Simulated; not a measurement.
The system is YbNi2.

```xyz
6
Lattice="0.0000 3.5495 3.5495 3.5495 0.0000 3.5495 3.5495 3.5495 0.0000" Properties=species:S:1:pos:R:3 pbc="T T T"
Yb    5.3243    5.3243    5.3243
Yb    3.5495    3.5495    3.5495
Ni    2.6621    0.8874    2.6621
Ni    2.6621    2.6621    0.8874
Ni    0.8874    2.6621    2.6621
Ni    0.8874    0.8874    0.8874
```

| Item | Value |
| --- | --- |
| Program | unnamed code |
| Task | relaxation of cell and atoms |
| Functional | revPBE |
| Dispersion | D3(BJ) |
| Potentials or basis | built-in PAW |
| Cutoff | 420 eV (not typed: the program's choice for these potentials) |
| k mesh | 7 × 7 × 7 |
| Occupations | fermi-dirac, width 0.05 eV |
| Spin | collinear spin, ferromagnetic start |
| Starting moments | [1.0, 1.0, 1.0, 1.0, 1.0, 1.0] μB |

At the start: volume 14.91 Å³/atom.

Task: How do energy, volume and symmetry change on relaxing?

Result: It ends after 4 steps and the volume is 14.33 Å³/atom (-3.9 %); space group Fd-3m (No. 227, to 0.05 Å); moment 0.00 μB per cell.

Step by step:
| step | energy change (eV) | largest force (eV/Å) | volume (Å³) |
| --- | --- | --- | --- |
| 1 | 0.0000 | 0.0000 | 89.44 |
| 2 | -0.0498 | 0.0000 | 86.24 |
| 3 | -0.0502 | 0.0000 | 85.97 |
| 4 | -0.0490 | 0.0000 | 85.97 |

Final structure:
```
Yb Ni
1.0
     0.00000    3.50294    3.50294
     3.50294    0.00000    3.50294
     3.50294    3.50294    0.00000
Yb Ni
2 4
Cartesian
  5.2544 5.2544 5.2544
  3.5029 3.5029 3.5029
  2.6272 0.8757 2.6272
  2.6272 2.6272 0.8757
  0.8757 2.6272 2.6272
  0.8757 0.8757 0.8757
```

Caveat: the plane-wave basis is chosen anew once the cell has moved, so the energies of steps on either side of that aren't comparable; without U or exact exchange the f levels are misplaced, which can close gaps and shift moments and volumes; the PAW data sets come from PBE, with cores solved anew for the run's functional, which leaves a small shift of forces and pressure; the starting moments weren't kept.

Timing: the revPBE+D3(BJ) cell relaxation behind this (6 atoms in its input) needed 3.2 min of wall time on 2 threads of Intel Xeon at 2.5 GHz (Skylake/Cascade Lake), with a peak memory of 0.61 GiB. Launch command: `dft run input.yaml --threads 2 --pin off --max-ram 5632MiB --backend cpu --events-out ev --progress --plain --runs-dir out`. The host was shared, so the time is rough. The program was a development build.
